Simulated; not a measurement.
# ThGa2 (I4_1/amd): equation of state

An exercise on one series of results from a longer session: the logs are not shown, and one member is left open.

Method: DFT PBE, scalar-relativistic, plane waves, PAW.

1 further run of the same task is left out (it didn't finish).

## The starting structure

The structure is tetragonal, space group I4_1/amd (No. 141). The conventional cell has a = 4.271 Å, b = 4.271 Å, c = 14.745 Å, α = 90.00°, β = 90.00°, γ = 90.00°. Th (site symmetry -4m2) is surrounded by 12 Ga at 3.26 Å. Around Ga (site symmetry 2mm) lie 3 Ga at 2.46 Å.

Coordinates:

```xyz
6
Lattice="-2.1357 2.1357 7.3726 2.1357 -2.1357 7.3726 2.1357 2.1357 -7.3726" Properties=species:S:1:pos:R:3 pbc="T T T"
Th    0.0000    0.0000    0.0000
Th    0.0000    2.1357    3.6863
Ga    0.0000    0.0000    6.1448
Ga    2.1357    0.0000    2.4585
Ga    2.1357    0.0000    4.9141
Ga    0.0000    0.0000    8.6005
```

This cell comes from an earlier session at PBE: 22.419 Å³/atom at 0.00 GPa, on a 10×10×10 mesh.

Volume factors to run: 0.980, 1.020, 0.960, 1.040, 1.070, 1.100, 0.945.

Set-up of the first run:

Contents of input.yaml:

```yaml
crystal:
  lattice:
    - [-2.1213657096, 2.1213657096, 7.3231591983]
    - [2.1213657096, -2.1213657096, 7.3231591983]
    - [2.1213657096, 2.1213657096, -7.3231591983]
  atoms:
    - { symbol: Th, position: [0.0, 0.0, 0.0] }
    - { symbol: Th, position: [0.75, 0.25, 0.5] }
    - { symbol: Ga, position: [0.4167308421, 0.4167308421, 0.0] }
    - { symbol: Ga, position: [0.1667308421, 0.6667308421, 0.5] }
    - { symbol: Ga, position: [0.3332691579, 0.8332691579, 0.5] }
    - { symbol: Ga, position: [0.5832691579, 0.5832691579, 0.0] }
basis:
  ecutwfc: 420
  ecutrho_ratio: 4
kpoints:
  mp_grid: { grid: [10, 10, 10] }
hamiltonian:
  xc: pbe
scf:
  occupations: { method: gaussian, width: 0.05 }
output:
  forces: true
  stress: true
  eigenvalues: true
relax:
  f_tol: 0.01
  max_steps: 40
  cell: { stress_tol: 0.1, fix: [volume] }
```

Started as:

```bash
$ dft run input.yaml --threads 4 --pin off --max-ram 8192MiB --backend cpu --events-out ev --progress --plain --runs-dir out
```

Steps of the session up to this table: Volume × 0.980; At 1.020 of the relaxed volume; Scaling the volume by 0.960; Volume × 1.040; At 1.070 of the relaxed volume; Volume × 1.100; Volume × 0.945.

One of the session's tables, all rows but one given; the rest of the session is left out.

It belongs to the step «The fit». 

| volume (Å³/atom) | energy (meV/atom) | pressure (GPa) |
| --- | --- | --- |
| 21.186 | 22.18 | 6.08 |
| 21.522 | ? | ? |
| 21.970 | 2.73 | 1.99 |
| 22.419 | 0.00 | 0.00 |
| 22.867 | 2.58 | -1.79 |
| 23.316 | 9.87 | -3.38 |
| 23.988 | 28.57 | -5.46 |
| 24.661 | 55.28 | -7.21 |

**Question.** Estimate the row for volume (Å³/atom) = 21.522.

Worked estimate for «energy (meV/atom)». A straight line through the neighbours (21.186, 22.18) and (21.970, 2.73) gives 22.18 + (2.73 − 22.18) × (21.522 − 21.186) / (21.970 − 21.186) = 13.84; a parabola fitted to 3 rows on both sides gives 11.56.

As computed: energy (meV/atom): 11.37; pressure (GPa): 4.23. In «energy (meV/atom)» the line misses by +2.47 and the parabola by +0.19.

Wall-clock times with 6 atoms in the input, where recorded: PBE fixed-volume relaxation (7 runs), 26 to 47 s each; PBE single point, 82 s. They ran on 4 threads of Arm Neoverse V1. The times give a sense of scale, and aren't a controlled comparison. The hosts were shared with other jobs. The program was a development build.
